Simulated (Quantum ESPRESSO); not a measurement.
The system is TiGeSb.

```
Sb Ge Ti
1.0
     3.70220    0.00000    0.00000
     0.00000    3.70220    0.00000
     0.00000    0.00000    8.21370
Sb Ge Ti
2 2 2
Direct
  0.00000 0.50000 0.38444
  0.50000 0.00000 0.61556
  0.50000 0.50000 0.00000
  0.00000 0.00000 0.00000
  0.00000 0.50000 0.75125
  0.50000 0.00000 0.24875
```

```yaml
Program: Quantum ESPRESSO 7.5
Task: single point
Functional: PBE
Potentials_or_basis: SSSP 1.3 efficiency PBE
Cutoff: 748 eV
Density_cutoff: 5987 eV
k_mesh: 7 × 7 × 4
Occupations: fermi-dirac, width 0.05 eV
Spin: no spin polarisation
```

On this cell: pressure 2.0 GPa; largest force 0.110 eV/Å; band gap on the k mesh none (metal or under the smearing width).

The same run follows on a disturbed copy (atoms moved at random, drawn with an rms of 0.05 Å):

```
CELL_PARAMETERS angstrom
3.70220 0.00000 0.00000
0.00000 3.70220 0.00000
0.00000 0.00000 8.21370
ATOMIC_POSITIONS crystal
Sb 0.00467 0.50844 0.38558
Sb 0.48916 0.99779 0.61420
Ge 0.50059 0.50434 0.00102
Ge 0.01341 0.99554 0.00059
Ti 0.99709 0.51625 0.74982
Ti 0.50253 0.00073 0.24962
```

Question: What changes?

Answer: The energy (extrapolated to zero smearing) moves by +7.3 meV/atom; pressure 2.2 GPa; largest force 0.620 eV/Å; band gap on the k mesh none (metal or under the smearing width).

Forces in eV/Å, atoms in the order of the input:
```
Sb  -0.121 -0.154 -0.186
Sb   0.252  0.394  0.175
Ge   0.222 -0.139 -0.064
Ge  -0.338  0.272 -0.037
Ti  -0.040 -0.549  0.284
Ti   0.025  0.176 -0.171
```

Stress tensor (GPa, compression positive):
```
 2.27  0.01 -0.08
 0.01  2.25 -0.36
-0.08 -0.36  2.00
```

Timing: of two timed runs behind this (PBE single point; inputs of 6 atoms), the shorter took 4.1 min of wall time and the longer 14 min, on one thread of Arm Neoverse V1. Launch command: `OMP_NUM_THREADS=1 pw.x -in pw.in > pw.out`. The hosts were shared with other jobs, which can slow a run.
